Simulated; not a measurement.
# TaRu: relaxed-ion elastic tensor

Computed with DFT PBE, scalar-relativistic, plane waves, PAW. Plane waves to 420 eV; Γ-centred k mesh 20×20×14; Fermi-Dirac smearing of 0.15 eV. No spin polarisation.

The cell, relaxed at this level:
```
CELL_PARAMETERS angstrom
2.16438 -2.16437 0.00000
2.16438 2.16437 0.00000
0.00000 0.00000 3.41742
ATOMIC_POSITIONS crystal
Ta 0.50000 0.50000 0.50000
Ru 0.00000 0.00000 0.00000
```

It was relaxed at this level from a Materials Project cell. In a metal, frequencies and elastic constants depend on the k mesh and the smearing, soft modes and shear constants most. Spin–orbit coupling is left out, which matters for heavy elements.

Q: Give the relaxed-ion elastic constants (GPa, Voigt order xx yy zz yz xz xy, on the Cartesian axes of the cell above).

A:
```
342.9 207.7 205.7   0.0   0.0   0.0
207.7 342.9 205.7   0.0   0.0   0.0
205.7 205.7 336.5   0.0   0.0   0.0
  0.0   0.0   0.0  70.5   0.0   0.0
  0.0   0.0   0.0   0.0  70.5   0.0
  0.0   0.0   0.0   0.0   0.0  93.0
```

Q: Is the crystal stable against homogeneous strain?

A: Yes: the least eigenvalue of the tensor is 70.5 GPa.

Q: And the moduli of a polycrystal (Hill averages)?

A: B = 251 GPa, G = 73 GPa, E = 200 GPa, ν = 0.37.

Timing: the PBE elastic-constant run behind this (2 atoms in its input) took 8.2 min of wall time on one thread of Intel Xeon at 2.7 GHz, with a peak memory of 1.1 GiB. The command was `dft run input.yaml --threads 1 --pin off --max-ram 2560MiB --backend cpu --events-out ev --progress --plain --runs-dir out`. The host was shared, so the time is rough. The program was a development build.
